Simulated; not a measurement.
NaHg2, DFT, PBEsol, all-electron LAPW, scalar-relativistic, run on 1 thread of Arm Neoverse V1 on a shared host.

The cell is COD entry 2310236, as deposited and not checked against the literature; nothing was relaxed. The listed cell was then made from it by scaling, straining or moving an atom.

Command: `dft run input.yaml --threads 1 --pin off --max-ram 4096MiB --backend cpu --events-out ev --progress --plain --runs-dir out`

```yaml
crystal:
  lattice:
    - [4.926337796, 0.0, 0.0]
    - [-2.463168898, 4.266333679, 0.0]
    - [0.0, 0.0, 3.1644549656]
  atoms:
    - { symbol: Na, position: [0.0, 0.0, 0.0] }
    - { symbol: Hg, position: [0.3333333333, 0.6666666667, 0.5] }
    - { symbol: Hg, position: [0.6666666667, 0.3333333333, 0.5] }
kpoints:
  mp_grid: { grid: [8, 8, 10] }
  band_path:
    path:
      - [0.0, 0.0, 0.0]
      - [0.5, 0.0, 0.0]
      - [0.3333333333, 0.3333333333, 0.0]
      - [0.0, 0.0, 0.0]
      - [0.0, 0.0, 0.5]
      - [0.5, 0.0, 0.5]
      - [0.3333333333, 0.3333333333, 0.5]
      - [0.0, 0.0, 0.5]
      - [0.5, 0.0, 0.5]
    npoints: 5
scf:
  occupations: { method: fermi_dirac, width: 0.05 }
hamiltonian:
  xc: pbesol
  pseudopotentials: { kind: all_electron, lapw: { basis_error: 0.001 } }
output:
  forces: true
  stress: true
  eigenvalues: true
```

How large is the problem that the program sets up?

60 irreducible k-points, 633 plane waves at Γ, 59 bands.

Estimate the wall time and the peak memory.

66 s of wall time for 8 SCF iterations, with a peak of 0.59 GiB. Times on shared machines scatter by tens of per cent.
